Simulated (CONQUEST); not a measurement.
Runs of CONQUEST 1.3 on SnS. Symmetry: Pnma, No. 62, orthorhombic system. The conventional cell has a = 11.200 Å, b = 3.987 Å, c = 4.334 Å, α = 90.00°, β = 90.00°, γ = 90.00°. Sn (site symmetry m) has 3 S at 2.63 to 2.67 Å as nearest neighbours. S (site symmetry m) has 3 Sn at 2.63 to 2.67 Å as nearest neighbours. 

| potentials or basis | cell | gap on the mesh (eV) | pressure (GPa) | largest force (eV/Å) |
| --- | --- | --- | --- | --- |
| PseudoDojo NC PBE, SZ, grid cutoff 120 Ha | atoms moved at random, drawn with an rms of 0.05 Å | 1.02 | 11.1 | 1.84 |
| PseudoDojo NC PBE, DZP, multi-site functions of range 8 bohr, grid cutoff 120 Ha | atoms moved at random, drawn with an rms of 0.05 Å | 0.95 | 4.3 | 0.83 |
| PseudoDojo NC PBE, DZP, grid cutoff 120 Ha | as given | (a) | 3.3 | 0.33 |
| PseudoDojo NC PBE, DZP, multi-site functions of range 3 bohr, grid cutoff 120 Ha | atoms moved at random, drawn with an rms of 0.05 Å | 2.22 | 0.4 | 0.87 |
| PseudoDojo NC PBE, DZP, multi-site functions of range 12 bohr, grid cutoff 120 Ha | atoms moved at random, drawn with an rms of 0.05 Å | 0.94 | 3.8 | 0.82 |
| PseudoDojo NC PBE, DZP, multi-site functions of range 5 bohr, grid cutoff 120 Ha | atoms moved at random, drawn with an rms of 0.05 Å | 1.56 | 3.2 | 0.82 |
| PseudoDojo NC PBE, DZ, grid cutoff 120 Ha | atoms moved at random, drawn with an rms of 0.05 Å | 0.95 | 6.9 | 1.42 |
| PseudoDojo NC PBE, SZ, grid cutoff 120 Ha | as given | 1.10 | 10.7 | (b) |

Alike in all rows: task single point; level PBE; no spin polarisation; k mesh 7 × 6 × 3; smearing fermi-dirac 0.05 eV.

Question: Fill in the values left out.

Answer: (a) 0.98; (b) 1.34.

Caveats: spin-orbit coupling is left out, which moves the levels of the heavy elements; an odd mesh through Γ misses points on the zone boundary, where band edges often lie; the basis of atomic orbitals isn't converged, which shifts pressures, moduli and gaps; multi-site functions contract the basis, which raises the energy a little and makes forces and stress less exact (some runs); the atomic basis is small (some runs); forces of over 1 eV/Å show positions far from the minimum, so gaps and moduli don't describe the material at rest (some runs).

A k mesh can miss the band edges, and the runs leave out spin-orbit coupling on Sn.

Run times: 8 timed runs behind this (PBE single point) took 18 s to 2.6 min of wall time each (median 63 s), on one thread of Intel Xeon 6975P-C (Granite Rapids). Launch command: `Conquest`. The hosts were shared with other jobs.
